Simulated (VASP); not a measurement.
# CsI: relaxation with set parts of the cell free, by free to move

CsI, P1 (no. 1), 2 atoms in the cell. PBE, constrained relaxation; PAW potentials Cs_sv, I (PBE set).

| Free to move | Volume (Å³/atom) | Pressure in a fresh run at the final cell (GPa) | Pressure printed at the end of the relaxation (GPa) | Ionic steps, all stages | Electronic steps, all stages | Time (s) |
|---|---|---|---|---|---|---|
| atoms | 48.390 | 0.57 | 0.57 | 8 | 63 | 32 |
| atoms, shape and volume | 50.879 | 0.00 | 0.00 | 11 | 89 | 44 |
| atoms and shape at fixed volume | 48.390 | 0.57 | 0.57 | 9 | 70 | 34 |
| shape alone | 48.390 | 0.59 | 0.59 | 9 | 64 | 32 |
| shape and volume | 50.947 | 0.00 | 0.00 | 12 | 88 | 39 |
| volume alone | 50.966 | 0.00 | 0.00 | 6 | 62 | 27 |
| atoms and volume | 50.760 | 0.02 | 0.02 | 12 | 92 | 40 |
| atoms and the z components of the lattice | 49.602 | 0.27 | 0.27 | 9 | 71 | 34 |
| atoms and the x and y components of the lattice | 50.301 | 0.12 | 0.12 | 12 | 86 | 53 |
| atoms and the y and z components of the lattice | 50.283 | 0.12 | 0.12 | 11 | 81 | 62 |

Limits: the start was distorted on purpose (random strain, atoms moved at random), so the space group given is the start's and not the crystal's.

## Input of the first row

INCAR.step1:
```
SYSTEM = CsI
  PREC = Accurate
  ENCUT = 300
  EDIFF = 1E-6
  ISMEAR = 0
  SIGMA = 0.05
  LREAL = .False.
  LASPH = .True.
  NELM = 100
  ALGO = Normal
  LWAVE = .False.
  LCHARG = .False.
  IBRION = 2
  NSW = 80
  ISIF = 2
  EDIFFG = -0.01
  POTIM = 0.5
  ISYM = 0
  KPAR = 4
```

INCAR.step3, as INCAR.step1 but for:
```
- IBRION = 2
- NSW = 80
- EDIFFG = -0.01
- POTIM = 0.5
+ NSW = 0
```

KPOINTS:
```
k-points
0
Gamma
  4 4 4
```

POSCAR.step1:
```
CsI
1.0
    4.5824820000     -0.0109950000     -0.0047150000
   -0.0109950000      4.6080450000      0.0234610000
   -0.0047150000      0.0234610000      4.5833490000
Cs I
1 1
Direct
    0.0083380000     -0.0004230000     -0.0005860000
    0.4916620000      0.5004230000      0.5005860000
```

POSCAR.step3:
```
CsI
1.0
    4.5824820000     -0.0109950000     -0.0047150000
   -0.0109950000      4.6080450000      0.0234610000
   -0.0047150000      0.0234610000      4.5833490000
Cs I
1 1
Direct
    0.9999796738      0.9997111445      0.9998857232
    0.5000203262      0.5002888555      0.5001142768
```

Commands (each step's output is kept before the next begins):
```
cat potpaw_PBE.64/Cs_sv/POTCAR potpaw_PBE.64/I/POTCAR > POTCAR
cp INCAR.step1 INCAR
cp POSCAR.step1 POSCAR
mpirun -np 4 vasp_std > vasp.out
cp CONTCAR POSCAR
mpirun -np 4 vasp_std > vasp.out
cp CONTCAR POSCAR
cp INCAR.step3 INCAR
cp POSCAR.step3 POSCAR
mpirun -np 4 vasp_std > vasp.out
```

Changes of the last row against the first:
```
(steps 1 and 2)
- ISIF = 2
+ ISIF = 3
+ LATTICE_CONSTRAINTS = .FALSE. .TRUE. .TRUE.
```

VASP 6.6.1 took 32 s on 4 cores (Intel Xeon Platinum 8488C (Sapphire Rapids)), a shared host.
